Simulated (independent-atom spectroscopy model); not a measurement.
Simulated for a thin foil from relativistic binary-encounter-Bethe cross sections with tabulated yields, Coster-Kronig feeding and branching; no absorption or detector response. Only a fixed set of main lines is modelled (Kα, Kβ; from Sc Lℓ, Lη, Lα, Lβ1-4,6,15, Lγ1-3; from Gd Mα and Mβ, which are rough), and Siegbahn partners within 80 eV are merged at their weighted mean. Lines under 0.5 % are left out. Conditions: 100 keV beam, spectrum up to 20 keV.

**Question.** Every element of the compound shows at least one peak. Which elements are present, and in what ratio?

```
energy (keV)  relative intensity
       1.740                96.5
       1.836                 2.7
       2.010               100.0
       2.136                 4.4
       2.377                 1.4
       2.696                38.7
       2.834                14.0
       2.906                 3.2
       3.001                 2.6
       3.144                0.95
       3.364                0.56
```

In this model the signal per atom, relative to the largest, is 0.832 for the peak at 1.740, 0.862 for the peak at 2.010, 1.00 for the peak at 2.696.

**Answer.** Si₃P₃Rh. Assignments: 1.740 Si Kα1,2, 1.836 Si Kβ1,3, 2.010 P Kα1,2, 2.136 P Kβ1,3, 2.377 Rh Lℓ, 2.696 Rh Lα1,2, 2.834 Rh Lβ1, 2.906 Rh Lβ3,4, 3.001 Rh Lβ2,15, 3.144 Rh Lγ1, 3.364 Rh Lγ2,3. Intensity over signal per atom gives Si 96.5/0.832 ≈ 120, P 100.0/0.862 ≈ 120, Rh 38.7/1.00 ≈ 39, in the ratio 3 : 3 : 1.
